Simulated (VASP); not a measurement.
Here is a VASP 6.6.1 calculation.

Contents of INCAR:

```
ALGO     = Normal         # electronic algorithm
EDIFF    = 1E-6           # SCF threshold, eV
ENCUT    = 520            # plane-wave cutoff, eV
GGA      = PE             # functional
ISIF     = 2              # what is computed and relaxed
ISMEAR   = 0              # smearing method
LASPH    = True           # aspherical terms in the spheres
LCHARG   = True           # write CHGCAR
LELF     = True           # ELF
LREAL    = False          # projectors in reciprocal space
LVHAR    = True         
LWAVE    = False          # write WAVECAR
NBANDS   = 16             # bands
NELM     = 100            # most SCF steps
PREC     = Accurate       # precision mode
SIGMA    = 0.1            # smearing width, eV
```

KPOINTS

```
k-points
0
Gamma
  6 6 6
```

The input POSCAR:

```
SiRu
1.0
    2.9161240700      0.0000000000      0.0000000000
    0.0000000000      2.9161240700      0.0000000000
    0.0000000000      0.0000000000      2.9161240700
Si Ru
1 1
Direct
    0.5000000000      0.5000000000      0.5000000000
    0.0000000000      0.0000000000      0.0000000000
```

Potentials or basis: VASP PAW PBE potentials, release 64 (Si, Ru_pv).

Command:

```console
$ cat potpaw_PBE.64/Si/POTCAR potpaw_PBE.64/Ru_pv/POTCAR > POTCAR
$ mpirun -np 1 vasp_std > vasp.out
```

Task: What does it give for the band gap on the k mesh?

Result: None (metal or under the smearing width).

Task: What does it give for the pressure?

Result: 6.0 GPa.

The PBE single point behind this (2 atoms in its input) took 9.9 s of wall time on one MPI rank of Intel Xeon Platinum 8488C (Sapphire Rapids). The host was shared, so the time is rough.
